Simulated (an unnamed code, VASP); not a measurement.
# InSe in two plane-wave programs

Wanted: the spread between two codes on one cell, functional and k mesh. Of the first pair: The structure shown is the start of the unnamed-code relaxation below; VASP solves that cell, so the two are compared at the walk's first step.

Program: the unnamed code. Level of theory: plane waves, with VASP 6.6.1 beside it; HSE06. Results are calculated unless marked as measured.

## Step 1: The structure

Symmetry: R3m, No. 160, trigonal system. Conventional cell: a = 4.009 Å, b = 4.009 Å, c = 25.282 Å, α = 90.00°, β = 90.00°, γ = 120.00°. In has 3 Se at 2.64 Å and 1 In at 2.78 Å nearest. Nearest to In lie 3 Se at 2.64 Å and 1 In at 2.78 Å. Se has 3 In at 2.64 Å nearest. Nearest to Se lie 3 In at 2.64 Å. Farther neighbours and most contacts between anions are not listed.

## Step 2: unnamed code: relaxation, HSE06

The unnamed code runs on its PAW soft_1 files.

The two programs are compared at the cell with which this relaxation starts, whose forces are those of its first step.

Input file input.yaml:

```yaml
crystal:
  lattice:
    - [2.0046433114, 1.1573813555, 8.4274114637]
    - [-2.0046433114, 1.1573813555, 8.4274114637]
    - [0.0, -2.3147627109, 8.4274114637]
  atoms:
    - { symbol: In, position: [0.0007530413, 0.0007530413, 0.0007530413] }
    - { symbol: In, position: [0.1105867844, 0.1105867844, 0.1105867844] }
    - { symbol: Se, position: [0.6169052346, 0.6169052346, 0.6169052346] }
    - { symbol: Se, position: [0.8277549397, 0.8277549397, 0.8277549397] }
kpoints:
  mp_grid: { grid: [6, 6, 6] }
hamiltonian:
  xc: hse06
  pseudopotentials: { kind: paw, paw: { folder: soft_1 } }
scf:
  occupations: { method: gaussian, width: 0.02 }
output:
  forces: true
  stress: true
  eigenvalues: true
relax:
  adjacent_minimum: "off"
  f_tol: 0.001
  max_steps: 60
  cell: { stress_tol: 0.01 }
```

On the command line:

```sh
dft run input.yaml --threads 4 --pin off --max-ram 15360MiB --backend cpu --events-out ev --progress --plain --runs-dir out
```

Numbers of over 12 decimals in the logs are rounded to 6 here.

Log:

```text
basis.fft_grid_basis auto: the FFT boxes are laid along the combinations [[1, 0, -1], [0, 1, -1], [0, 0, 1]] of the cell's own vectors, 4.009, 4.009 and 8.740 Å long. The dense box has 27×27×60 points. Along the cell's own vectors, as sized, it would have 60×60×60, 4.94 times as many. Of the 6 symmetry operations that the crystal satisfies within crystal.symmetry.tolerance (time reversal apart; of a slab, those that  [...]
Engine: dft, aarch64-unknown-linux-gnu
Pseudopotentials: kind: paw
Pseudopotential: In, paw, valence charge 13, recommended cutoff 420 eV (normal), soft_1/In.paw
Pseudopotential: Se, paw, valence charge 16, recommended cutoff 420 eV (normal), soft_1/Se.paw
Functional definition: HSE06
  parameter a = 0.25
  parameter omega = 0.11/bohr
  exchange = pbe_x - a*pbe_x_sr(omega) + a*exact_x_sr(omega)
  correlation = pbe_c
Crystal: 4 atoms, lattice volume = 117.316 Å³
Basis set: ecut = 420 eV, 2309 PW (Γ), FFT grids on a1−a3, a2−a3, a3, exchange–correlation on 54×54×120 points (8 copies of the dense FFT grid, shifted against one another)
Bands: 35, of which v1, the nominal top of the filled ones, is band 29 counted from 1 (28 counted from 0)
Symmetry: 6 space group operations
Space group: R3m (ITA 160), of the structure as read, at distance tolerance 4.9e-5 Å
k-points: 32 of 216 (time reversal used)
Non-local potential: In, projectors of the file, l = 0: 2, l = 1: 2, l = 2: 2, l = 3: 1
Non-local potential: Se, projectors of the file, l = 0: 2, l = 1: 2, l = 2: 3, l = 3: 1
PAW form: soft (Blöchl's): semilocal exchange-correlation on the pseudo side does not see the compensation charge
PAW frozen core: In, regenerated for the run's functional, and the local potential with it (the file was generated under x = pbe(κ = 0.804, μ = 0.219515), c = pbe(β = 0.066725))
PAW frozen core: Se, regenerated for the run's functional, and the local potential with it (the file was generated under x = pbe(κ = 0.804, μ = 0.219515), c = pbe(β = 0.066725))
PAW one-centre angular grid: In, 590 points (default); XC on 64 Gauss nodes
PAW one-centre angular grid: Se, 590 points (default); XC on 64 Gauss nodes
Initial density: superposition of atomic densities (chi_scale 0.1, normalization cell, long waves kept (reshape's long-wave potential 0.70 eV rms))
Initial wavefunctions: pseudopotential atomic-orbital guess
Functional: x = pbe(κ = 0.804, μ = 0.219515), c = pbe(β = 0.066725), warm-up for x = pbe(κ = 0.804, μ = 0.219515) + 0.25 (exact − pbe) at short range (hse, ω = 0.207870 Å⁻¹), c = pbe(β = 0.066725); HSE06 as pw.x's `hse` composes it (authors' and Libxc's form: `xc: wpbeh`)
SCF iter   1: F=—  HF=-22138.525240 eV  |F-HF|=—  |Δ(HF+E_count)|=         —  Δρ=5.04e-2  dr2=1.43e1  ethr=1.00e-1  ⟨swp⟩=5.1  Hψ=3035  notcnv=0
preconditioner: auto → none  [insulator: Δε(μ)=0.255 eV  Ē_g=14.660 eV  σ=0.020 eV  W_gap=1.00  n_scr=30 (ndim 8)  ℏωp=21.1 eV  f_vac=0.031  D(μ)=0.00/eV (n_scr^D=0)]
SCF iter   2: F=—  HF=-22141.827268 eV  |F-HF|=—  |Δ(HF+E_count)|=    3.30e0  Δρ=5.45e-2  dr2=2.63e1  ethr=2.46e-2  ⟨swp⟩=6.1  Hψ=3484  notcnv=0  defer=12
SCF iter   3: F=—  HF=-22136.559510 eV  |F-HF|=—  |Δ(HF+E_count)|=    5.27e0  Δρ=2.35e-2  dr2=2.92e0  ethr=2.46e-2  ⟨swp⟩=4.8  Hψ=2799  notcnv=0  defer=1
SCF iter   4: F=—  HF=-22136.534181 eV  |F-HF|=—  |Δ(HF+E_count)|=   2.53e-2  Δρ=2.28e-2  dr2=2.42e0  ethr=5.04e-3  ⟨swp⟩=5.2  Hψ=3326  notcnv=0  defer=4
SCF iter   5: F=—  HF=-22136.179742 eV  |F-HF|=—  |Δ(HF+E_count)|=   3.54e-1  Δρ=1.29e-2  dr2=8.12e-1  ethr=4.18e-3  ⟨swp⟩=2.7  Hψ=2266  notcnv=0  defer=2
SCF iter   6: F=—  HF=-22136.049262 eV  |F-HF|=—  |Δ(HF+E_count)|=   1.30e-1  Δρ=4.57e-3  dr2=8.49e-2  ethr=1.40e-3  ⟨swp⟩=4.3  Hψ=2627  notcnv=0  defer=6
iter 7 solved again at ethr=2.83e-6 eV; its pass at ethr=1.46e-4 eV (dr2=1.64e-3 eV) is discarded
SCF iter   7: F=—  HF=-22136.035295 eV  |F-HF|=—  |Δ(HF+E_count)|=   1.40e-2  Δρ=7.64e-4  dr2=1.35e-3  ethr=2.83e-6  ⟨swp⟩=4.1  Hψ=6459  notcnv=0  defer=1
eigensolver tolerance schedule: the retry pair's looser diagonalisation over-reported the residual by 0.21 of it (diagonalisation noise at 0.22 of the residual, at the tolerance the schedule requests for it); recorded, not acted on — ethr = c·dr2/N_el stays at c = 1.0e-1
SCF iter   8: F=—  HF=-22136.035504 eV  |F-HF|=—  |Δ(HF+E_count)|=   2.09e-4  Δρ=6.42e-4  dr2=1.91e-3  ethr=2.33e-6  ⟨swp⟩=4.9  Hψ=2854  notcnv=0  defer=7
[...]
SCF iter   6: F=—  HF=-22147.117565 eV  |F-HF|=—  |Δ(HF+E_count)|=   2.57e-5  Δρ=3.68e-6  dr2=1.17e-8  ethr=2.50e-10  ⟨swp⟩=4.9  Hψ=3182  notcnv=0  defer=45
[...]
SCF iter   8: F=—  HF=-22147.117565 eV  |F-HF|=—  |Δ(HF+E_count)|=   5.20e-8  Δρ=1.20e-6  dr2=1.22e-8  ethr=1.40e-12 (applied; sched 1.00e-12)  ⟨swp⟩=5.4  Hψ=4166  notcnv=0
SCF iter   9: F=-22147.117494 eV  HF=-22147.117565 eV  |F-HF|=7.14e-5  |Δ(HF+E_count)|=   1.79e-9  Δρ=2.70e-7  dr2=3.16e-10  ethr=1.07e-12 (applied; sched 1.00e-12)  ⟨swp⟩=5.0  Hψ=3314  notcnv=0
SCF 39 stopped early in 9 iterations: F = -22147.117494 eV  dr2 = 3.16e-10
  Residual-converged pass: ⟨swp⟩=3.3  Hψ=2508  notcnv=0  max |occ|·‖R‖ = 3.9e-7 eV (tolerance 4.0e-7 eV)  dr2=3.15e-10  dr2_onsite=1.72e-11  max |Δocc| = 0.0e0
hybrid outer 1: dexx = +3.684e-6 eV, tail = 1.25e-7 eV
[...]
SCF iter   3: F=—  HF=-22147.117500 eV  |F-HF|=—  |Δ(HF+E_count)|=   4.22e-8  Δρ=5.98e-7  dr2=4.51e-9  ethr=5.98e-12  ⟨swp⟩=3.5  Hψ=2703  notcnv=0
SCF iter   4: F=—  HF=-22147.117500 eV  |F-HF|=—  |Δ(HF+E_count)|=   2.37e-8  Δρ=3.73e-7  dr2=3.66e-10  ethr=2.00e-12  ⟨swp⟩=5.6  Hψ=3159  notcnv=0  defer=43
SCF iter   5: F=-22147.117500 eV  HF=-22147.117500 eV  |F-HF|=4.00e-10  |Δ(HF+E_count)|=  2.87e-10  Δρ=1.16e-7  dr2=1.20e-10  ethr=1.00e-12  ⟨swp⟩=3.1  Hψ=2305  notcnv=0
SCF 40 stopped early in 5 iterations: F = -22147.117500 eV  dr2 = 1.20e-10
  Residual-converged pass: ⟨swp⟩=3.0  Hψ=2919  notcnv=0  max |occ|·‖R‖ = 3.5e-7 eV (tolerance 3.6e-7 eV)  dr2=1.19e-10  dr2_onsite=1.19e-12  max |Δocc| = 0.0e0
hybrid outer 2: dexx = +3.300e-8 eV, tail = 3.51e-8 eV, Δε = 1.44e-4 eV (about 8.94e-7 eV left of the loop's levels), ΔF = 2.35e-4 eV/Å (tail 3.98e-4)
Exchange kernel: α = 0.2500, screened, ω = 0.2079 Å⁻¹, Wigner–Seitz truncation, v(0) = 1046.8019 eV·Å³, q-mesh 6×6×6, nearest image of the exchange supercell L = 24.26 Å, pair-density grid 24×24×64, without the augmentation charges, whose exchange is taken in its separable form by FFT convolution over the k-point mesh (the finest that the files' search goes to), smooth part of the exact exchange by density-matrix convolution
Frozen-core exchange: fock
SCF iter   1: F=—  HF=-22147.117500 eV  |F-HF|=—  |Δ(HF+E_count)|=         —  Δρ=8.09e-8  dr2=2.22e-11  ethr=2.35e-12  ⟨swp⟩=12.8  Hψ=3471  notcnv=0
preconditioner: auto → none  [insulator: Δε(μ)=1.553 eV  Ē_g=15.867 eV  σ=0.020 eV  W_gap=1.00  n_scr=30 (ndim 8)  ℏωp=20.1 eV  f_vac=0.172  D(μ)=0.00/eV (n_scr^D=0)]
SCF iter   2: F=—  HF=-22147.117500 eV  |F-HF|=—  |Δ(HF+E_count)|=  1.09e-11  Δρ=3.43e-8  dr2=1.72e-12  ethr=1.00e-12  ⟨swp⟩=2.0  Hψ=2048  notcnv=0
SCF iter   3: F=-22147.117500 eV  HF=-22147.117500 eV  |F-HF|=0.00e0  |Δ(HF+E_count)|=  7.28e-12  Δρ=1.37e-8  dr2=8.12e-13  ethr=1.00e-12  ⟨swp⟩=2.0  Hψ=2048  notcnv=0
SCF 41 converged in 3 iterations: F = -22147.117500 eV  dr2 = 8.12e-13
  Residual-converged pass: ⟨swp⟩=4.2  Hψ=3519  notcnv=0  max |occ|·‖R‖ = 1.0e-8 eV (tolerance 1.0e-8 eV)  dr2=8.37e-13  dr2_onsite=2.46e-14  max |Δocc| = 0.0e0
hybrid outer 3: dexx = +3.013e-12 eV, tail = 2.04e-12 eV, Δε = 4.78e-6 eV (about 5.31e-7 eV left of the loop's levels), ΔF = 3.37e-5 eV/Å (tail 3.80e-5)
relax step  10: F+E_penalty+E_count = -22147.11750027 eV  Δ(F+E_penalty+E_count) = -1.239e-3 eV  max|allowed force component| = 2.007e-4 eV/Å  Δτ_max = 0.0000 Å  P = -0.001 GPa  Ω = 129.577 Å³  stress off target by 2.40e-3 GPa  SCF on the basis re-selected at this cell (its energy is not comparable with the rows above)  (17 SCF iters)
basis re-selected at this cell: Δ(F+E_penalty+E_count) = -1.239e-3 eV, ΔP = -0.002 GPa vs the last step (what re-selecting the basis moved, of the pressure what is left beyond the Pulay correction that the steps carried, after the strain that the cell walked since its last selection, with what the two solves' SCF thresholds leave and, on support functions, any second-order correction that the steps lacked; it is no measure of the basis error at this ecutwfc). The dense FFT grid was sized anew with the basis: this SCF ran on 30×30×64 points, the steps before it on 27×27×60, so part of this shift can come from that change (see relax.cell in the input reference). [rest of the remark cut]
hybrid SCF converged: 3 outer / 17 inner (+0 warm-up), last move |dexx| = 3.01e-12 eV, tail = 2.04e-12 eV
Stability not checked: this state was not tested for a lower state beside it, because the functional holds exact exchange (a hybrid, or Hartree-Fock), whose exchange loop this test does not read (fock_operator; see scf.lower_state_search)
Free energy (F): -22147.117500 eV
Frozen-core exchange: fock
Harris-Foulkes:  -22147.117500 eV  (|F-HF|=0.00e0)
Internal energy: -22147.117500 eV  (E = F + TS)
E sigma→0 (E₀):  -22147.117500 eV
Fermi energy:    5.945989 eV
--- Per-component energies (eV) ---
  E_band       = -1134.181699
  E_kinetic    = 656.465265
  E_local      = -8948.149484  (includes V_loc(G=0)·N_el)
  E_nonlocal   = -59.157998
  E_hartree    = 4326.306051
  E_xc         = -365.221538
  E_vxc        = -287.196874  (∫ρ·V_xc dr)
  E_exx        = -201.142447  (= α·E_x^exact, valence–valence)
  E_paw        = -12576.773711  (= ΣΔE_a)
  E_vpaw       = -746.469388  (= ΣTr[D̂ρ^β])
  E_aug_tail   = -0.000420  (compensation charges beyond the density's cutoff)
  E_ewald      = -4978.323731
  E_core_change = -1.119488  (= ΣΔE_core)
  E_smearing   = -0.000000  (= −TS)
  E_closure    = 0.000000  (closes the sum)
  Σ components = -22147.117500   (vs F -22147.117500, Δ=0.00e0)
--- Forces (eV/Å), atoms counted from 1 ---
  atom   1  In     0.00000000    -0.00000000    -0.00009686
  atom   2  In     0.00000000     0.00000000     0.00007849
  atom   3  Se    -0.00000000    -0.00000000    -0.00018433
  atom   4  Se    -0.00000000     0.00000000     0.00020009
  max |Σ_I F_I| component: 2.62e-6 eV/Å
--- Stress (GPa, compression-positive) ---
       -0.002403       0.000000       0.000000
        0.000000      -0.002403       0.000000
        0.000000       0.000000       0.000653
  P = ⅓ Tr σ = -0.0014 GPa (-0.014 kbar)
--- Band table (eV; the first three rows and the last of 32) ---
  k-point 0: bands = [... 25 lower, 4.0697, 4.1149, 4.1149, 4.3097, 7.4358, 8.2392, 10.6017, 10.6017, ... 2 higher]
  k-point 1: bands = [... 25 lower, 3.2596, 3.7406, 3.8138, 4.5484, 8.2315, 8.8938, 9.9130, 10.8634, ... 2 higher]
  k-point 2: bands = [... 25 lower, 2.9910, 3.1881, 3.2951, 4.3178, 7.7557, 8.2466, 10.1382, 10.3944, ... 2 higher]
  k-point 31: bands = [... 25 lower, 4.0319, 4.1544, 4.1544, 5.1696, 6.7224, 8.3021, 10.5749, 10.5749, ... 2 higher]
--- Relaxed structure (9 steps of the walk, 9 accepted, 1 SCFs on fresh bases) ---
  F+E_penalty+E_count = -22147.11750027 eV   max|allowed force component| = 2.007e-4 eV/Å   (the final SCF, on the basis selected at the relaxed cell)
  cell:  # Å, volume = 129.5767 Å³
    - [2.021356, 1.167031, 9.154836]
    - [-2.021356, 1.167031, 9.154836]
    - [0, -2.334061, 9.154836]
  atoms:
    - { symbol: In, position: [0.00469853, 0.00469853, 0.00469853] }
    - { symbol: In, position: [0.106631, 0.106631, 0.106631] }
    - { symbol: Se, position: [0.625824, 0.625824, 0.625824] }
    - { symbol: Se, position: [0.818847, 0.818847, 0.818847] }
```

It took 31 min on 4 threads of Arm Neoverse V1, shared host; peak memory 6.1 GiB.

In the SCF lines HF is the Harris–Foulkes energy and dr2 the Hartree energy of the density residual, in eV; the loop may stop once dr2 is under the threshold and the program's other checks hold. Hψ counts applications of the Hamiltonian.

(Part 1 of 2 ends here.)

[Lines on the potential files, build, host, timing and source positions are cut from VASP's logs without a mark.]

[Logs are printed without paths, hosts, clocks, repeated set-up lines and the standing remarks that a program may print on its own settings, such as how far it seeks lower states.]

[Hosts, paths, dates, database ids (printed as entryN), source tags and the programs' standing remarks are cut or masked in the printed files.]

[VASP runs that did not converge can be left out without a line of their own.]
